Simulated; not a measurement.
## Gradients around a point defect in AlAs with Te replacing As

Defect: Te replacing As, cell charge +1, 54 atoms; a supercell of AlAs (zinc blende type, F-43m) built from a structure deposited in the COD, with the ions relaxed around the defect (PBE).

```xyz
54
Lattice="0.0000 8.4912 8.4912 8.4912 0.0000 8.4912 8.4912 8.4912 0.0000" Properties=species:S:1:pos:R:3 pbc="T T T"
Al   -0.1240   -0.1240   -0.1240
Al    2.9544    2.9544   -0.1240
Al    5.6608    5.6608   -0.0077
Al    2.9544   -0.1240    2.9544
Al    5.6806    2.8255    2.8255
Al    8.4961    5.6410    2.8255
Al    5.6608   -0.0077    5.6608
Al    8.4961    2.8255    5.6410
Al   11.3293    5.6608    5.6608
Al   -0.1240    2.9544    2.9544
Al    2.8255    5.6806    2.8255
Al    5.6410    8.4961    2.8255
Al    2.8255    2.8255    5.6806
Al    5.6608    5.6608    5.6608
Al    8.4961    8.4961    5.6806
Al    5.6410    2.8255    8.4961
Al    8.4961    5.6806    8.4961
Al   11.3224    8.4904    8.4904
Al   -0.0077    5.6608    5.6608
Al    2.8255    8.4961    5.6410
Al    5.6608   11.3293    5.6608
Al    2.8255    5.6410    8.4961
Al    5.6806    8.4961    8.4961
Al    8.4904   11.3224    8.4904
Al    5.6608    5.6608   11.3293
Al    8.4904    8.4904   11.3224
Al   11.3224   11.3224   11.3224
Te    1.4152    1.4152    1.4152
As    4.2646    4.2646    1.4366
As    7.0570    7.0570    1.4366
As    4.2646    1.4366    4.2646
As    7.0741    4.2475    4.2475
As    9.8850    7.0570    4.2646
As    7.0570    1.4366    7.0570
As    9.8850    4.2646    7.0570
As   12.7363    7.0765    7.0765
As    1.4366    4.2646    4.2646
As    4.2475    7.0741    4.2475
As    7.0570    9.8850    4.2646
As    4.2475    4.2475    7.0741
As    7.0741    7.0741    7.0741
As    9.9064    9.9064    7.0850
As    7.0570    4.2646    9.8850
As    9.9064    7.0850    9.9064
As   12.7278    9.9064    9.9064
As    1.4366    7.0570    7.0570
As    4.2646    9.8850    7.0570
As    7.0765   12.7363    7.0765
As    4.2646    7.0570    9.8850
As    7.0850    9.9064    9.9064
As    9.9064   12.7278    9.9064
As    7.0765    7.0765   12.7363
As    9.9064    9.9064   12.7278
As   12.7363   12.7363   12.7363
```

Sites (sets of like atoms) are named by element and the number of their first atom in this list.

The defect sits at fractional position (0.0833, 0.0833, 0.0833).

The numbers come from a DFT calculation (PBE, plane waves and PAW (field gradients read without the response of the frozen cores, which leaves them typically 4 to 6 % off), scalar-relativistic, 420 eV cutoff, Γ-centred 3×3×3 k-points, Fermi–Dirac smearing 0.01 eV, cell charge +1).

V_zz is the principal component of the electric field gradient with the largest magnitude, η = (V_xx − V_yy)/V_zz and C_Q = eQV_zz/h.

Moments used: Q(27Al) = 146.6 mb; Q(75As) = 311.0 mb. A dash for C_Q marks nuclei without such a moment.

(1) What gradients do the nuclei at and around the defect feel?

Answers

(1) The run is not spin-polarised.

| site | atoms alike | distance (Å) | to the next image (Å) | V_zz (10²¹ V/m²) | η | C_Q (MHz) |
| --- | --- | --- | --- | --- | --- | --- |
| Te | 1 | 0.00 | 12.01 | 0.00 | – | – |
| Al1 | 4 | 2.67 | 9.95 | 2.74 | 0.00 | 9.71 |
| As29 | 12 | 4.03 | 7.98 | 1.27 | 0.04 | 9.55 |
| Al5 | 12 | 4.71 | 8.37 | -0.27 | 0.58 | -0.965 |
| As42 | 6 | 5.67 | 8.95 | 0.18 | 0.71 | 1.39 |
| Al3 | 6 | 6.17 | 6.17 | 0.14 | 0.37 | 0.488 |
| As32 | 8 | 6.93 | 6.93 | -0.18 | 0.00 | -1.36 |
| Al18 | 4 | 7.35 | 7.35 | -0.009 | 0.00 | -0.032 |
| Al14 | 1 | 7.35 | 7.35 | 0.00 | – | 0 |

In the pure host every site is cubic and has no gradient, so all of these come from the defect and its images; values under about 0.05 can also be noise of the relaxation.

The impurity has 4 Al at 2.67 Å.

The defect repeats with the cell of 54 atoms, so it feels its images. Al3, As32, Al18 and Al14 lie about as near to a second image as to the first, so V_zz and η there (zeros too) aren't those beside a lone defect. The relaxation keeps the site symmetry -43m of the start, so the impurity can't leave its site; a start off the site could end lower. A uniform background compensates the cell's charge. Without spin–orbit coupling the gradients at and beside Te can be off by some per cent, at some sites by more.

Cost: the run behind this (54 atoms in its input) took 69 s of wall time on 4 threads of AMD EPYC 9R45 (Zen 5), with a peak memory of 7.1 GiB. Command: `dft run input.yaml --threads 4 --pin off --max-ram 8192MiB --backend cpu --events-out ev --progress --plain --runs-dir out`. The machine was shared with other jobs. The program was a development build.
